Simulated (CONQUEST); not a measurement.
Crystal: BeAu.

```
Au Be
1.0
     4.66800    0.00000    0.00000
     0.00000    4.66800    0.00000
     0.00000    0.00000    4.66800
Au Be
4 4
Direct
  0.35000 0.65000 0.15000
  0.85000 0.35000 0.35000
  0.65000 0.85000 0.65000
  0.15000 0.15000 0.85000
  0.65600 0.34400 0.84400
  0.15600 0.65600 0.65600
  0.34400 0.15600 0.34400
  0.84400 0.84400 0.15600
```

* Program: CONQUEST 1.3
* Task: single point
* Functional: PBEsol
* Potentials or basis: PseudoDojo NC PBEsol, DZP, grid cutoff 120 Ha
* k mesh: 6 × 6 × 6
* Occupations: fermi-dirac, width 0.05 eV
* Spin: no spin polarisation

On this cell: pressure 0.1 GPa; largest force 0.214 eV/Å; band gap on the k mesh none (metal or under the smearing width).

The same run follows on a disturbed copy (atoms moved at random, drawn with an rms of 0.05 Å):

```
CELL_PARAMETERS angstrom
4.66800 0.00000 0.00000
0.00000 4.66800 0.00000
0.00000 0.00000 4.66800
ATOMIC_POSITIONS crystal
Au 0.34467 0.64564 0.14733
Au 0.84900 0.35562 0.35835
Au 0.65817 0.85232 0.65346
Au 0.14974 0.16566 0.84242
Be 0.65452 0.35363 0.84166
Be 0.15906 0.65327 0.66280
Be 0.33265 0.15099 0.35131
Be 0.84152 0.84013 0.15072
```

What does the disturbed cell give?

The energy (extrapolated to zero smearing) moves by +9.3 meV/atom; pressure 0.3 GPa; largest force 0.828 eV/Å; band gap on the k mesh none (metal or under the smearing width).

Forces on the atoms (eV/Å):
```
Au   0.142  0.606  0.459
Au  -0.349 -0.278 -0.683
Au  -0.295  0.014 -0.011
Au   0.240 -0.651  0.452
Be  -0.075 -0.065  0.177
Be  -0.012  0.278 -0.223
Be   0.222 -0.134 -0.135
Be   0.123  0.225 -0.007
```

Stress tensor (GPa, compression positive):
```
-0.04  0.02  0.25
 0.02  0.22 -0.20
 0.25 -0.20  0.63
```

Caveats: the basis of atomic orbitals isn't converged, which shifts pressures, moduli and gaps.

Of two timed runs behind this (PBEsol single point), the shorter took 2.2 min of wall time and the longer 2.5 min, on one thread of Intel Xeon Platinum 8488C (Sapphire Rapids). Launch command: `OMP_NUM_THREADS=1 Conquest`. The hosts were shared with other jobs.
